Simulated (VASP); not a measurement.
Runs of VASP 6.6.1 on Eu2O3. Symmetry: P-3m1, No. 164, trigonal system. The conventional cell has a = 3.788 Å, b = 3.788 Å, c = 5.821 Å, α = 90.00°, β = 90.00°, γ = 120.00°. Eu (site symmetry 3m) is surrounded by 7 O at 2.27 to 2.60 Å. O (site symmetry 3m) has 4 Eu at 2.27 to 2.38 Å as nearest neighbours. O (site symmetry -3m) is surrounded by 6 Eu at 2.60 Å and 6 O at 2.98 Å. Measurements of this composition are mostly on another form, of space group No. 206.

```tsv
task	level	cell	k mesh	cutoff (eV)	smearing	gap on the mesh (eV)	pressure (GPa)	moment (μB)	relaxed volume (Å³/atom)	largest force (eV/Å)
relaxation of cell and atoms	PBEsol+rVV10	relaxed	6 × 6 × 4	600	fermi-dirac 0.05 eV	none	0.0	12.00	13.93	0.01
single point	PBE	as given	8 × 8 × 5	520	gaussian 0.014 eV	none	1.6	12.00	-	0.08
relaxation of cell and atoms	PBEsol+D4	relaxed	6 × 6 × 4	600	fermi-dirac 0.05 eV	none	0.0	12.00	(a)	0.01
single point	PBE	as given	8 × 8 × 5	520	gaussian 0.012 eV	none	1.5	12.00	-	0.08
relaxation of cell and atoms	RPBE+D3	relaxed	6 × 6 × 4	600	fermi-dirac 0.05 eV	none	0.0	12.00	14.84	0.01
band structure	r2SCAN	as given	6 × 6 × 4	520	fermi-dirac 0.05 eV	0.12	-1.4	12.00	-	(b)
```

Alike in all rows: potentials or basis VASP PAW PBE potentials, release 64 (Eu, O); spin collinear, ferromagnetic start.

Question: Estimate the missing entries.

Answer: (a) 13.83; (b) 0.12.

Caveats: spin-orbit coupling is left out, which moves the levels of the heavy elements; without U or exact exchange the f levels are misplaced, which can close gaps and shift moments and volumes; the PAW data sets were made with another functional, which shifts forces and pressure a little (some runs); pairwise dispersion overbinds metals, which lowers pressure and volume (some runs).

A k mesh can miss the band edges, and the runs leave out spin-orbit coupling on Eu.

A gap of «none» marks a metal or a gap under the smearing width.

Timing: 6 timed runs behind this (inputs of 5 atoms) took 6.7 to 42 min of wall time each (median 22 min), on one MPI rank of Intel Xeon 6975P-C (Granite Rapids). Among them: PBE single point (2 runs), 6.7 to 7 min each; PBEsol+D4 cell relaxation, 19 min; RPBE+D3 cell relaxation, 25 min; r2SCAN band structure, 42 min. Launch command: `mpirun -np 1 vasp_std > vasp.out`. Each time covers all that its run computed. The hosts were shared, so the times are rough.
